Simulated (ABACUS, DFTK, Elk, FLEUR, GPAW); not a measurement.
Equation of state of AgCl under PBEsol

It takes space group Fm-3m (No. 225, cubic). Conventional cell: a = 5.470 Å, b = 5.470 Å, c = 5.470 Å, α = 90.00°, β = 90.00°, γ = 90.00°. Ag (site symmetry m-3m) has 6 Cl at 2.73 Å as nearest neighbours. Around Cl (site symmetry m-3m) lie 6 Ag at 2.73 Å.

The cell was scaled at fixed shape and fractions and run with ABACUS, PseudoDojo NC SR 0.4.1 PBEsol standard, plane waves, cutoff 1116 eV; PBEsol, k mesh 8 × 8 × 8 on the cell of 2 atoms, fermi-dirac occupations of 0.05 eV, no spin polarisation, no spin-orbit coupling. Energies are those that the program minimises, any entropy of the smearing included.

| V (Å³/atom) | energy over the lowest row (meV/atom) |
| --- | --- |
| 19.2309 | 9.073 |
| 19.6401 | ? |
| 20.0492 | 0.000 |
| 20.4584 | 0.299 |
| 20.8676 | 3.314 |
| 21.2768 | 8.714 |
| 21.6859 | 16.220 |

Question: Fit the third-order Birch-Murnaghan form, give V0, B0 and B′, and predict the energy left open.

Answer: With y = (V0/V)^(2/3), E = E0 + (9 V0 B0/16) [(y - 1)³ B′ + (y - 1)² (6 - 4y)]. Least squares through the rows shown give V0 = 20.2097 Å³/atom, E0 = -0.229 meV, B0 = 56.66 GPa (1 eV/Å³ = 160.218 GPa) and B′ = 5.29, with a largest miss of 0.002 meV. At V = 19.6401 the form with these constants gives 2.785 meV; the run gave 2.786 meV an atom. Other set-ups at this level, from all their volumes (Å³/atom, GPa): DFTK, PseudoDojo SR PBEsol 0.4.1 standard (PBEsol): V0 20.211, B0 56.66; Elk, all-electron APW+lo, large basis: V0 20.208, B0 56.63; FLEUR, all-electron, FLAPW: V0 20.216, B0 56.58; GPAW, PAW data sets generated for this functional: V0 20.279, B0 56.42. Measured volume: 21.36 Å³/atom at 299.15 K (a printed reference work), so the fit lies -5.4 % from it. The runs are for a static lattice.

Wall times with 2 atoms in the input, where recorded: PBEsol equation of state in GPAW, 2.4 min on one thread. The hosts were shared, so the times are rough.
